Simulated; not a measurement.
LaSb:

```xyz
2
Lattice="0.0000 3.2450 3.2450 3.2450 0.0000 3.2450 3.2450 3.2450 0.0000" Properties=species:S:1:pos:R:3 pbc="T T T"
La    0.0000    0.0000    0.0000
Sb    3.2450    3.2450    3.2450
```

Base run:

```yaml
Program: an electronic-structure code
Functional: LDA
Potentials_or_basis: all-electron LAPW, scalar-relativistic
Cutoff: 162 eV
Density_cutoff: 648 eV
Basis_error_allowed: 0.001 eV/atom
k_mesh: 7 × 7 × 7
Occupations: fermi-dirac, width 0.05 eV
Spin: no spin polarisation
```

Its results: pressure -2.3 GPa.

Q: The run is repeated on the same cell with these changes: functional from LDA to PBEsol. What comes out?

A: Pressure -0.9 GPa.

PBEsol binds less tightly than LDA, so the same cell stands under more pressure.

Not every run made on this cell is shown here.

Wall times with 2 atoms in the input: PBEsol band structure, 4.5 s; LDA band structure, 4.6 s. They ran on 2 threads of AMD EPYC 7R43 (Zen 3). This isn't a like-for-like benchmark. The hosts were shared with other jobs. The program was a development build.
